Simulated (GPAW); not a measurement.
# GaP (P6_3mc) in GPAW: a series of runs, part 2 of 3

GPAW 26.7.0. The steps go on from the part before.

## (3) Energy-loss spectrum, LDA (cell strained at random at fixed volume)

File run.py:

```python
import numpy as np
from ase.dft.bandgap import bandgap
from ase.io import read, write
from gpaw import GPAW, PW
from gpaw.response.df import DielectricFunction

atoms = read('GaP.cif')

calc = GPAW(mode=PW(450),
            xc='LDA',
            kpts={'size': (7, 6, 4), 'gamma': True},
            occupations={'name': 'fermi-dirac', 'width': 0.001},
            nbands=18,
            convergence={'density': 1e-06},
            maxiter=150,
            txt='gpaw.txt')
atoms.calc = calc
energy = atoms.get_potential_energy()
calc.write('gs.gpw')
write('result.traj', atoms)
print(f'Energy: {energy:.6f} eV')
print('Fermi level:', round(calc.get_fermi_level(), 4), 'eV')
print(f'Gap: {bandgap(calc)[0]:.4f} eV, direct: {bandgap(calc, direct=True)[0]:.4f} eV')

dense = calc.fixed_density(kpts={'size': (5, 5, 3), 'gamma': True},
                           nbands=126, convergence={'bands': 120},
                           update_fermi_level=True, txt='dense.txt')
dense.write('dense.gpw', mode='all')

df = DielectricFunction('dense.gpw', frequencies={'type': 'nonlinear', 'domega0': 0.1, 'omega2': 10},
                        eta=0.3, ecut=50, nbands=120, txt='df.txt')
for i, q_c in enumerate([[0.2, 0.2, 0.3333333333], [0.4, 0.4, 0.6666666667]]):
    eels0, eels = df.get_eels_spectrum(xc='RPA', q_c=q_c, filename=f'eels_{i}.csv')
    q = np.linalg.norm(2 * np.pi * np.array(q_c) @ atoms.cell.reciprocal())
    print(f'|q| = {q:.4f} 1/A: loss peak at {df.get_frequencies()[eels.argmax()]:.3f} eV')
```

File GaP.cif:

```cif
data_GaP
_cell_length_a 3.84469628
_cell_length_b 3.85986319
_cell_length_c 6.26708462
_cell_angle_alpha 88.06025733
_cell_angle_beta 89.13479366
_cell_angle_gamma 60.55602493
_space_group_name_H-M_alt 'P1'
_space_group_name_Hall 'P 1'
_space_group_IT_number 1
loop_
_space_group_symop_operation_xyz
'x,y,z'
loop_
_atom_site_label
_atom_site_type_symbol
_atom_site_symmetry_multiplicity
_atom_site_Wyckoff_symbol
_atom_site_fract_x
_atom_site_fract_y
_atom_site_fract_z
_atom_site_occupancy
Ga1 Ga 1 a 0.3333333333 0.3333333333 0.0000544900 1
Ga2 Ga 1 a 0.6666666667 0.6666666667 0.5000544900 1
P1 P 1 a 0.3333333333 0.3333333333 0.3739455100 1
P2 P 1 a 0.6666666667 0.6666666667 0.8739455100 1
```

Potentials or basis: the program's PAW data sets (release 1.2.1) made for this functional, pw.

On the command line:

```
> OMP_NUM_THREADS=1 python run.py
```

gpaw.txt:

```text
__  _  _
 | _ |_)|_||  |
 |__||  | ||/\| - 26.7.0

Input parameters:
  mode=PW(ecut=450.00000000000006),
  convergence={'density': 1e-06},
  kpts=MonkhorstPack(size=(7, 6, 4), gamma=True),
  maxiter=150,
  nbands=18,
  occupations=Occupations(name='fermi-dirac', width=0.001),
  xc=XC(name='LDA')

Diagonalizing LCAO Hamiltonian
Converting LCAO to pw mode

             P

             Ga
       P

       Ga

Atoms  # Å, Bohr magnetons
|   | symbol |        x |        y |        z |    initial magnetic moments |
|---|--------|----------|----------|----------|-----------------------------|
| 0 |     Ga | 1.914038 | 1.120447 | 0.000341 | ( 0.0000,  0.0000,  0.0000) |
| 1 |     Ga | 3.875387 | 2.335972 | 3.132083 | ( 0.0000,  0.0000,  0.0000) |
| 2 |      P | 1.949421 | 1.191552 | 2.342202 | ( 0.0000,  0.0000,  0.0000) |
| 3 |      P | 3.910770 | 2.407077 | 5.473943 | ( 0.0000,  0.0000,  0.0000) |

Unit cell  # Å
| periodic |        x |        y |        z |  lengths |    angles |
|----------|----------|----------|----------|----------|-----------|
|      yes | 3.844696 | 0.000000 | 0.000000 | 3.844696 | 88.060257 |
|      yes | 1.897402 | 3.361311 | 0.000000 | 3.859863 | 89.134794 |
|      yes | 0.094634 | 0.190175 | 6.263484 | 6.267085 | 60.556025 |

Number of symmetries: 1
Symmetry operations  # r_c * U_cc + t_c -> r_c
|   | kind |            matrix            |
|---|------|------------------------------|
| 0 |  E   |  1, 0, 0,  0, 1, 0,  0, 0, 1 |

BZ-sampling:
  Number of BZ points: 168
  Number of IBZ points: 86

  Monkhorst-Pack size: [7, 6, 4]
  Monkhorst-Pack shift: [0.0, 0.08333333333333333, 0.125]

K-points  # in reciprocal-cell coordinates
|     |                                coordinates |     weight |
|-----|--------------------------------------------|------------|
|   0 | (  0.00000000,   0.00000000,   0.00000000) | 0.00595238 |
|   1 | (  0.00000000,   0.00000000,   0.25000000) | 0.01190476 |
|   2 | (  0.00000000,   0.00000000,   0.50000000) | 0.00595238 |
|   3 | (  0.00000000,   0.16666667,  -0.25000000) | 0.01190476 |
|   4 | (  0.00000000,   0.16666667,   0.00000000) | 0.01190476 |
|   5 | (  0.00000000,   0.16666667,   0.25000000) | 0.01190476 |
|   6 | (  0.00000000,   0.16666667,   0.50000000) | 0.01190476 |
|   7 | (  0.00000000,   0.33333333,  -0.25000000) | 0.01190476 |
|   8 | (  0.00000000,   0.33333333,   0.00000000) | 0.01190476 |
|   9 | (  0.00000000,   0.33333333,   0.25000000) | 0.01190476 |
| ... |                                            |            |
|  85 | (  0.42857143,   0.50000000,   0.50000000) | 0.01190476 |

Plane wave coefficients: 1773
Cutoff: 450.00000000000006 eV

Spin-components: 1 (collinear spins)
Bands:           18
Projectors:      20
Spin-degeneracy: 2
Datatype:        complex128

Density:
  Valence electrons: 16.0
  Components: 1
  Grid points: [20 20 32]
  Charge: 0.0  # |e|

Potential:
  Grid points: [20 20 32]

species:
  Ga:
    name:    Gallium
    Z:       31.0
    valence: 3
    core:    28
    charge:  0.0  # [|e|]
    compensation charges:
      type: gauss
      rc: 0.37  # [Å]
      lmax: 2
    cutoffs:
      filter: 2.06  # [Å]
      core: 4.17  # [Å]
    projectors
    | kind |    occ | energy [eV] | rcut [Å] |
    |------|--------|-------------|----------|
    |   4s |  2.000 |      -9.167 |    1.164 |
    |   4p |  1.000 |      -2.734 |    1.164 |
    |    s |        |      18.045 |    1.164 |
    |    p |        |      24.478 |    1.164 |
    |    d |        |       0.000 |    1.164 |

    Using partial waves for Ga as LCAO basis

  P:
    name:    Phosphorus
    Z:       15.0
    valence: 5
    core:    10
    charge:  0.0  # [|e|]
    compensation charges:
      type: gauss
      rc: 0.30  # [Å]
      lmax: 2
    cutoffs:
      filter: 1.69  # [Å]
      core: 1.81  # [Å]
    projectors
    | kind |    occ | energy [eV] | rcut [Å] |
    |------|--------|-------------|----------|
    |   3s |  2.000 |     -14.015 |    0.953 |
    |   3p |  3.000 |      -5.596 |    0.953 |
    |    s |        |      13.197 |    0.953 |
    |    p |        |      21.615 |    0.953 |
    |    d |        |       0.000 |    0.953 |

    Using partial waves for P as LCAO basis

Reference energy: -124161.323821  # eV

eigensolver:
  PPCG
  Converge bands: occupied
  niter=2

density mixing:
  MSR1-Mixer
  Pratt-step length: 0.05
  Maximum mixing coefficient: 0.75
  Old densities: 10
  SVD Regularization: 0.005
  Good broyden scale: 1.0
  Trust region scale: 1.0
  Backstep threshold: 4.0
  History deletion threshold: 6.0
  Fourier metric: weight=20.0, sigma=0.015

occupation numbers:
  Fermi-Dirac:
    width: 0.0010  # eV

poisson solver:
  ecut: 3600.0000000000005  # eV

xc functional:
  name: None

convergence criteria:
- Maximum integral of absolute [dens]ity change: 1e-06 electrons / valence electron
- Maximum [total energy] change in last 3 cyles: 0.0005 eV / valence electron
- Maximum integral of absolute [eigenst]ate change: 4e-08 eV^2 / valence electron
maximum number of iterations: 150

SCF iterations
|iter     | |      energy | eigst |  dens |
|---------|-|-------------|-------|-------|
|iter:   1| |  -21.088802 | -0.27 |       |
|iter:   2| |  -21.018842 | -2.25 | -0.85 |
|iter:   3| |  -20.663442 | -1.87 | -0.88 |
|iter:   4| |  -20.657170 | -3.26 | -1.54 |
|iter:   5| |  -20.657097c| -4.42 | -2.12 |
|iter:   6| |  -20.657147c| -5.73 | -2.74 |
|iter:   7| |  -20.657144c| -6.64 | -3.56 |
|iter:   8| |  -20.657144c| -7.97c| -4.01 |
|iter:   9| |  -20.657144c| -8.50c| -4.63 |
|iter:  10| |  -20.657144c| -9.34c| -5.60 |
|iter:  11| |  -20.657144c| -9.97c| -6.10c|

Converged in 11 steps
Energy contributions relative to reference atoms: (reference = -124161.323821)

Energy contributions:
  Kinetic:          48.386370
  Coulomb:         -42.735712
  Zero:              0.026273
  External:          0.000000
  Xc:              -26.334075
  Entropy:          -0.000000
  Spinorbit:         0.000000
  ----------------------------
  Free energy:     -20.657144
  Extrapolated:    -20.657144

dipole moment: (-0.185674, -0.372894, -12.489458)  # |e|*Ang

Fermi level: 5.280
Eigenvalues  # (at kpt = [0.000, 0.000, 0.000])
| band index |      eig [eV] | occ [0-2] |
|------------|---------------|-----------|
|          0 |        -7.791 |     2.000 |
|          1 |        -5.765 |     2.000 |
|          2 |        -2.005 |     2.000 |
|          3 |         3.461 |     2.000 |
|          4 |         3.507 |     2.000 |
|          5 |         4.618 |     2.000 |
[... 8 lines left out ...]
|         14 |        10.355 |     0.000 |
|         15 |        12.553 |     0.000 |
|        ... |               |           |
|         17 |        12.933 |     0.000 |

Gap: 1.054 eV
Transition (v -> c):
  (s=0, k=0, n=7, [0.00, 0.00, 0.00]) -> (s=0, k=0, n=8, [0.00, 0.00, 0.00])
No difference between direct/indirect transitions
# Writing to gs.gpw (mode='')
```

stdout:

```text
Energy: -20.657144 eV
Fermi level: 5.2798 eV
Gap: 1.0544 eV, direct: 1.0544 eV
|q| = 0.4975 1/A: loss peak at 18.271 eV
|q| = 0.9949 1/A: loss peak at 21.243 eV
```

df.txt:

```text
NonLinearFrequencyDescriptor(from 0.000 to 75.623 eV, 184 points)
NonLinearFrequencyDescriptor(from 0.000 to 75.623 eV, 184 points)

Calculating chi0 body with:
    Ground state adapter containing:
    Number of spins: 1
    Number of kpoints: 75
    Number of irreducible kpoints: 38
    Number of completely occupied states: 8
    Number of partially occupied states: 8

    Linear response parametrization:
    q_c: [0.2, 0.2, 0.3333333333]
    Number of frequency points: 184
    Planewave cutoff: 50.0
    Number of bands: 120
    Number of planewaves: 64
    Broadening (eta): 0.3

Integrating chi0 body.

Symmetries of q_c:
    Direct symmetries (Uq -> q): 1
    Indirect symmetries (TUq -> q): 0
In total 1 allowed symmetries.

Integral kind: spectral function

Finished calculating chi0

Calculating chi0 body with:
    Ground state adapter containing:
    Number of spins: 1
    Number of kpoints: 75
    Number of irreducible kpoints: 38
    Number of completely occupied states: 8
    Number of partially occupied states: 8

    Linear response parametrization:
    q_c: [0.4, 0.4, 0.6666666667]
    Number of frequency points: 184
    Planewave cutoff: 50.0
    Number of bands: 120
    Number of planewaves: 67
    Broadening (eta): 0.3

Integrating chi0 body.

Symmetries of q_c:
    Direct symmetries (Uq -> q): 1
    Indirect symmetries (TUq -> q): 0
In total 1 allowed symmetries.

Integral kind: spectral function

Finished calculating chi0
```

Run time: 6.8 min. Hardware: 1 thread of Arm Neoverse V1, shared host; peak memory 0.52 GiB.

What came out:

- Free energy: -20.6571 eV
- Band gap on the k mesh: 1.05 eV, direct

Caveat: the k mesh is coarse; the highest transitions drop out of the frequency grid; an odd mesh through Γ misses points on the zone boundary, where band edges often lie.

## (4) Optical spectrum by the Bethe-Salpeter equation, LDA (cell strained at random at fixed volume)

File run.py:

```python
import numpy as np
from ase.dft.bandgap import bandgap
from ase.io import read, write
from gpaw import GPAW, PW
from gpaw.response.bse import BSE

atoms = read('GaP.cif')

calc = GPAW(mode=PW(450),
            xc='LDA',
            kpts={'size': (7, 6, 4), 'gamma': True},
            occupations={'name': 'fermi-dirac', 'width': 0.05},
            nbands=18,
            convergence={'density': 1e-06},
            maxiter=100,
            txt='gpaw.txt')
atoms.calc = calc
energy = atoms.get_potential_energy()
calc.write('gs.gpw')
write('result.traj', atoms)
print(f'Energy: {energy:.6f} eV')
print('Fermi level:', round(calc.get_fermi_level(), 4), 'eV')
print(f'Gap: {bandgap(calc)[0]:.4f} eV, direct: {bandgap(calc, direct=True)[0]:.4f} eV')

dense = calc.fixed_density(kpts={'size': (6, 6, 3), 'gamma': True},
                           nbands=94, convergence={'bands': 88},
                           update_fermi_level=True, txt='dense.txt')
dense.write('dense.gpw', mode='all')
gap = bandgap(dense, direct=True)[0]
print(f'Direct gap on the dense mesh: {gap:.4f} eV')

bse = BSE('dense.gpw',
          ecut=20,
          valence_bands=range(2, 8),
          conduction_bands=range(8, 9),
          nbands=88,
          mode='BSE',
          integrate_gamma='sphere',
          direction=0,
          txt='bse.txt')
bse.get_dielectric_function(w_w=np.linspace(0, 11, 221), eta=0.1, filename='bse.csv', write_eig='eig.dat')
_, energies, weights = np.loadtxt('eig.dat', unpack=True)
bright = energies[weights > 1e-3 * weights.max()]
print(f'Lowest exciton {energies.min():.4f} eV, lowest bright one {bright.min():.4f} eV')
```

GaP.cif is that of step 3.

Potentials or basis: the program's PAW data sets (release 1.2.1) made for this functional, pw.

On the command line:

```
> OMP_NUM_THREADS=1 python run.py
```

gpaw.txt:

```text
__  _  _
 | _ |_)|_||  |
 |__||  | ||/\| - 26.7.0

Input parameters:
  mode=PW(ecut=450.00000000000006),
  convergence={'density': 1e-06},
  kpts=MonkhorstPack(size=(7, 6, 4), gamma=True),
  maxiter=100,
  nbands=18,
  occupations=Occupations(name='fermi-dirac', width=0.05),
  xc=XC(name='LDA')

Diagonalizing LCAO Hamiltonian
Converting LCAO to pw mode

             P

             Ga
       P

       Ga

Atoms  # Å, Bohr magnetons
|   | symbol |        x |        y |        z |    initial magnetic moments |
|---|--------|----------|----------|----------|-----------------------------|
| 0 |     Ga | 1.914038 | 1.120447 | 0.000341 | ( 0.0000,  0.0000,  0.0000) |
| 1 |     Ga | 3.875387 | 2.335972 | 3.132083 | ( 0.0000,  0.0000,  0.0000) |
| 2 |      P | 1.949421 | 1.191552 | 2.342202 | ( 0.0000,  0.0000,  0.0000) |
| 3 |      P | 3.910770 | 2.407077 | 5.473943 | ( 0.0000,  0.0000,  0.0000) |

Unit cell  # Å
| periodic |        x |        y |        z |  lengths |    angles |
|----------|----------|----------|----------|----------|-----------|
|      yes | 3.844696 | 0.000000 | 0.000000 | 3.844696 | 88.060257 |
|      yes | 1.897402 | 3.361311 | 0.000000 | 3.859863 | 89.134794 |
|      yes | 0.094634 | 0.190175 | 6.263484 | 6.267085 | 60.556025 |

Number of symmetries: 1
Symmetry operations  # r_c * U_cc + t_c -> r_c
|   | kind |            matrix            |
|---|------|------------------------------|
| 0 |  E   |  1, 0, 0,  0, 1, 0,  0, 0, 1 |

BZ-sampling:
  Number of BZ points: 168
  Number of IBZ points: 86

  Monkhorst-Pack size: [7, 6, 4]
  Monkhorst-Pack shift: [0.0, 0.08333333333333333, 0.125]

K-points  # in reciprocal-cell coordinates
|     |                                coordinates |     weight |
|-----|--------------------------------------------|------------|
|   0 | (  0.00000000,   0.00000000,   0.00000000) | 0.00595238 |
|   1 | (  0.00000000,   0.00000000,   0.25000000) | 0.01190476 |
|   2 | (  0.00000000,   0.00000000,   0.50000000) | 0.00595238 |
|   3 | (  0.00000000,   0.16666667,  -0.25000000) | 0.01190476 |
|   4 | (  0.00000000,   0.16666667,   0.00000000) | 0.01190476 |
|   5 | (  0.00000000,   0.16666667,   0.25000000) | 0.01190476 |
|   6 | (  0.00000000,   0.16666667,   0.50000000) | 0.01190476 |
|   7 | (  0.00000000,   0.33333333,  -0.25000000) | 0.01190476 |
|   8 | (  0.00000000,   0.33333333,   0.00000000) | 0.01190476 |
|   9 | (  0.00000000,   0.33333333,   0.25000000) | 0.01190476 |
| ... |                                            |            |
|  85 | (  0.42857143,   0.50000000,   0.50000000) | 0.01190476 |

Plane wave coefficients: 1773
Cutoff: 450.00000000000006 eV

Spin-components: 1 (collinear spins)
Bands:           18
Projectors:      20
Spin-degeneracy: 2
Datatype:        complex128

Density:
  Valence electrons: 16.0
  Components: 1
  Grid points: [20 20 32]
  Charge: 0.0  # |e|

Potential:
  Grid points: [20 20 32]

species:
  Ga:
    name:    Gallium
    Z:       31.0
    valence: 3
    core:    28
    charge:  0.0  # [|e|]
    compensation charges:
      type: gauss
      rc: 0.37  # [Å]
      lmax: 2
    cutoffs:
      filter: 2.06  # [Å]
      core: 4.17  # [Å]
    projectors
    | kind |    occ | energy [eV] | rcut [Å] |
    |------|--------|-------------|----------|
    |   4s |  2.000 |      -9.167 |    1.164 |
    |   4p |  1.000 |      -2.734 |    1.164 |
    |    s |        |      18.045 |    1.164 |
    |    p |        |      24.478 |    1.164 |
    |    d |        |       0.000 |    1.164 |

    Using partial waves for Ga as LCAO basis

  P:
    name:    Phosphorus
    Z:       15.0
    valence: 5
    core:    10
    charge:  0.0  # [|e|]
    compensation charges:
      type: gauss
      rc: 0.30  # [Å]
      lmax: 2
    cutoffs:
      filter: 1.69  # [Å]
      core: 1.81  # [Å]
    projectors
    | kind |    occ | energy [eV] | rcut [Å] |
    |------|--------|-------------|----------|
    |   3s |  2.000 |     -14.015 |    0.953 |
    |   3p |  3.000 |      -5.596 |    0.953 |
    |    s |        |      13.197 |    0.953 |
    |    p |        |      21.615 |    0.953 |
    |    d |        |       0.000 |    0.953 |

    Using partial waves for P as LCAO basis

Reference energy: -124161.323821  # eV

eigensolver:
  PPCG
  Converge bands: occupied
  niter=2

density mixing:
  MSR1-Mixer
  Pratt-step length: 0.05
  Maximum mixing coefficient: 0.75
  Old densities: 10
  SVD Regularization: 0.005
  Good broyden scale: 1.0
  Trust region scale: 1.0
  Backstep threshold: 4.0
  History deletion threshold: 6.0
  Fourier metric: weight=20.0, sigma=0.015

occupation numbers:
  Fermi-Dirac:
    width: 0.0500  # eV

poisson solver:
  ecut: 3600.0000000000005  # eV

xc functional:
  name: None

convergence criteria:
- Maximum integral of absolute [dens]ity change: 1e-06 electrons / valence electron
- Maximum [total energy] change in last 3 cyles: 0.0005 eV / valence electron
- Maximum integral of absolute [eigenst]ate change: 4e-08 eV^2 / valence electron
maximum number of iterations: 100

SCF iterations
|iter     | |      energy | eigst |  dens |
|---------|-|-------------|-------|-------|
|iter:   1| |  -21.088802 | -0.27 |       |
|iter:   2| |  -21.018842 | -2.25 | -0.85 |
|iter:   3| |  -20.663442 | -1.87 | -0.88 |
|iter:   4| |  -20.657170 | -3.26 | -1.54 |
|iter:   5| |  -20.657097c| -4.42 | -2.12 |
|iter:   6| |  -20.657147c| -5.73 | -2.74 |
|iter:   7| |  -20.657144c| -6.64 | -3.56 |
|iter:   8| |  -20.657144c| -7.97c| -4.01 |
|iter:   9| |  -20.657144c| -8.50c| -4.63 |
|iter:  10| |  -20.657144c| -9.34c| -5.60 |
|iter:  11| |  -20.657144c| -9.97c| -6.10c|

Converged in 11 steps
Energy contributions relative to reference atoms: (reference = -124161.323821)

Energy contributions:
  Kinetic:          48.386374
  Coulomb:         -42.735716
  Zero:              0.026273
  External:          0.000000
  Xc:              -26.334075
  Entropy:          -0.000000
  Spinorbit:         0.000000
  ----------------------------
  Free energy:     -20.657144
  Extrapolated:    -20.657144

dipole moment: (-0.185674, -0.372894, -12.489458)  # |e|*Ang

Fermi level: 5.389
Eigenvalues  # (at kpt = [0.000, 0.000, 0.000])
| band index |      eig [eV] | occ [0-2] |
|------------|---------------|-----------|
|          0 |        -7.791 |     2.000 |
|          1 |        -5.765 |     2.000 |
|          2 |        -2.005 |     2.000 |
|          3 |         3.461 |     2.000 |
|          4 |         3.507 |     2.000 |
|          5 |         4.618 |     2.000 |
[... 8 lines left out ...]
|         14 |        10.355 |     0.000 |
|         15 |        12.553 |     0.000 |
|        ... |               |           |
|         17 |        12.933 |     0.000 |

Gap: 1.054 eV
Transition (v -> c):
  (s=0, k=0, n=7, [0.00, 0.00, 0.00]) -> (s=0, k=0, n=8, [0.00, 0.00, 0.00])
No difference between direct/indirect transitions
# Writing to gs.gpw (mode='')
```

Run time: 17 min. Hardware: 1 thread of Arm Neoverse V1, shared host; peak memory 0.53 GiB.

The run converged, but some of its settings lie outside the range that counts as converged, so its numbers aren't taken as properties of the crystal.

What came out:

| Quantity | Value |
| --- | --- |
| Free energy | -20.6571 eV |
| Band gap on the k mesh, mean-field level | 1.05 eV, direct |
| Exciton binding energy | 0.15 eV |

Caveat: the band lists can cut through equal levels, which moves peak heights; on so coarse a mesh excitons come out too strongly bound; on this mesh the treatment of q = 0 moves the result by about a tenth of an eV; the long-wavelength limit can be off by a per cent or two; the static dielectric constant lacks the antiresonant part and is too small; spectra need much finer meshes, so this one isn't converged; an odd mesh through Γ misses points on the zone boundary, where band edges often lie.

(Continued in part 3 of 3.)
